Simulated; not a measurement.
NMR crystallography of BiBr₃: given against relaxed positions

Start: a structure deposited in the COD.

Space group C2/m (No. 12); a = 7.2490, b = 12.5280, c = 6.8490 Å, β = 110.68°.

| site | Wyckoff | site symmetry | x | y | z |
| --- | --- | --- | --- | --- | --- |
| Bi | 4g | 2 | 0.5000 | 0.6750 | 0.0000 |
| Br3 | 4i | m | 0.2240 | 0.0000 | 0.2020 |
| Br5 | 8j | 1 | 0.7810 | 0.1810 | 0.2640 |

One atom of each set is listed; the run and its k-mesh use a cell of 8 atoms with edges of 7.24, 7.24, 6.85 Å.

All values are calculated (DFT, PBE, plane waves and PAW, scalar-relativistic, 420 eV cutoff, Γ-centred 6×6×5 k-points, Fermi–Dirac smearing 0.01 eV), not measured.

The largest force at the start is 1.3 eV/Å. Relaxing the ions at fixed cell moves them by 0.400 Å at most (atom 4, Br) and 0.255 Å rms.

```tsv
site	moved (Å)	first shell before	first shell after	V_zz before (10²¹ V/m²)	η before
Bi	0.109	6 Br at 2.79–2.84 Å	6 Br at 2.89 Å	-4.39	0.02
Br3	0.400	2 Bi at 2.79 Å, angle 104°	2 Bi at 2.89 Å, angle 92°	22.8	0.99
Br5	0.209	2 Bi at 2.80–2.84 Å, angle 93°	2 Bi at 2.89 Å, angle 93°	-22.7	0.08
```

Task: How do the gradients change?

Result: 

```csv
site,V_zz after,η after,change of V_zz
Bi,1.34,0.41,–
Br3,-25.4,0.03,–
Br5,-25.6,0.07,-2.88
```

The largest change of V_zz along a kept axis is on Br5, from -22.7 to -25.6. The whole tensor moves most on Br3, by 14.53 along its most changed direction. In per cent, |V_zz| changes by +13 on Br (all sites that start above 0.5, bar those whose gradient vanishes or changes sign or whose main axis turns by over 40°). On Br3, Bi the largest principal value lies along another axis in the second run, so the two V_zz can't be compared directly.

Spin–orbit coupling is left out, which by the program's warning shifts gradients at and beside Bi by some per cent, and by up to a factor of two.
Before: At this cell the principal stresses reach 5 GPa in size with PBE, which can matter for small gradients.

Run times: of two timed runs behind this (inputs of 8 atoms), the shorter needed 52 s of wall time and the longer 3.5 min, on one thread of Arm Neoverse V2. Launch command: `dft run input.yaml --threads 1 --pin off --max-ram 3072MiB --backend cpu --events-out ev --progress --plain --runs-dir out`. The hosts were shared with other jobs. The program was a development build.
